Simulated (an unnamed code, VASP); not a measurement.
# H4CN2O in VASP and in the unnamed code

File INCAR:

```
SYSTEM = H4CN2O
  ALGO = Fast
  EDIFF = 1E-8
  ENCUT = 520
  GGA = PE
  ISIF = 2
  ISMEAR = -1
  LASPH = .TRUE.
  LCHARG = .FALSE.
  LEFG = .TRUE.
  LREAL = Auto
  LWAVE = .FALSE.
  NBANDS = 38
  NELM = 100
  PREC = Accurate
  SIGMA = 0.02
```

Contents of KPOINTS:

```
k-points
0
G
  5 5 5
  0 0 0
```

The input POSCAR:

```
H4CN2O
1.0
    5.5780000000      0.0000000000      0.0000000000
    0.0000000000      5.5780000000      0.0000000000
    0.0000000000      0.0000000000      4.6860000000
H C N O
8 2 4 2
Direct
    0.2541000000      0.7541000000      0.2856000000
    0.7541000000      0.7459000000      0.7144000000
    0.7459000000      0.2459000000      0.2856000000
    0.2459000000      0.2541000000      0.7144000000
    0.1429000000      0.6429000000      0.9661000000
    0.6429000000      0.8571000000      0.0339000000
    0.8571000000      0.3571000000      0.9661000000
    0.3571000000      0.1429000000      0.0339000000
    0.0000000000      0.5000000000      0.3282600000
    0.5000000000      0.0000000000      0.6717400000
    0.1447900000      0.6447900000      0.1785100000
    0.6447900000      0.8552100000      0.8214900000
    0.8552100000      0.3552100000      0.1785100000
    0.3552100000      0.1447900000      0.8214900000
    0.0000000000      0.5000000000      0.5962600000
    0.5000000000      0.0000000000      0.4037400000
```

Input for the unnamed code:

```yaml
crystal:
  lattice:
    - [5.578, 0.0, 0.0]
    - [0.0, 5.578, 0.0]
    - [0.0, 0.0, 4.686]
  atoms:
    - { symbol: H, position: [0.2541, 0.7541, 0.2856] }
    - { symbol: H, position: [0.7541, 0.7459, 0.7144] }
    - { symbol: H, position: [0.7459, 0.2459, 0.2856] }
    - { symbol: H, position: [0.2459, 0.2541, 0.7144] }
    - { symbol: H, position: [0.1429, 0.6429, 0.9661] }
    - { symbol: H, position: [0.6429, 0.8571, 0.0339] }
    - { symbol: H, position: [0.8571, 0.3571, 0.9661] }
    - { symbol: H, position: [0.3571, 0.1429, 0.0339] }
    - { symbol: C, position: [0.0, 0.5, 0.32826] }
    - { symbol: C, position: [0.5, 0.0, 0.67174] }
    - { symbol: "N", position: [0.14479, 0.64479, 0.17851] }
    - { symbol: "N", position: [0.64479, 0.85521, 0.82149] }
    - { symbol: "N", position: [0.85521, 0.35521, 0.17851] }
    - { symbol: "N", position: [0.35521, 0.14479, 0.82149] }
    - { symbol: O, position: [0.0, 0.5, 0.59626] }
    - { symbol: O, position: [0.5, 0.0, 0.40374] }
kpoints:
  mp_grid: { grid: [5, 5, 5] }
scf:
  occupations: { method: fermi_dirac, width: 0.02 }
hamiltonian:
  xc: pbe
  pseudopotentials: { kind: paw }
output:
  forces: true
  stress: true
  populations: true
  efg:
    quadrupole_moments_barn: { H: 0.00285783, "N": 0.02044, O: -0.02558 }
    contact_densities: true
```

Alike in both runs: task electric field gradients; functional PBE; k mesh 5 × 5 × 5; occupations fermi-dirac, width 0.02 eV; no spin polarisation.

|  | VASP | unnamed code |
| --- | --- | --- |
| version | VASP 6.6.1 | unnamed code |
| potentials or method | VASP PAW PBE potentials, release 64 (H, C, N, O) | plane-wave PAW, scalar-relativistic |
| plane-wave cutoff (eV) | 520 | 420 |
| valence electrons in the cell | 48 | 48 |

```csv
,VASP,unnamed code,unnamed code less VASP
gap on the k mesh at the Fermi level (eV),5.20,5.19,-0.007
pressure (GPa),6.1,6.0,-0.07
largest component of the traceless stress (GPa),3.85,3.27,-0.582
rms of the force components (eV/Å),0.515,0.482,-0.0331
Vzz of the field gradient on the site that differs most (V/Å²),34.9,24.9,-10.05
```

Atom by atom the forces differ by 0.098 eV/Å (rms over components). With one functional, cell and mesh, what is left measures potentials, basis and numerics.

Caveats: the standard files for N, O and F lose accuracy on very short bonds; an odd mesh through Γ misses points on the zone boundary, where band edges often lie; forces of over 1 eV/Å show positions far from the minimum, so gaps and moduli don't describe the material at rest. As with any semilocal functional, this PBE gap is likely too small.

How long it took:

- unnamed code: 17 s of wall time on 1 thread (processor not recorded), started by `dft run input.yaml --threads 1 --pin off --max-ram 2560MiB --backend cpu --events-out ev --progress --plain --runs-dir out`.

Each time is that of a single run on a host shared with other jobs, which can slow it. A time includes anything else that the run computed. The unnamed code was a development build.
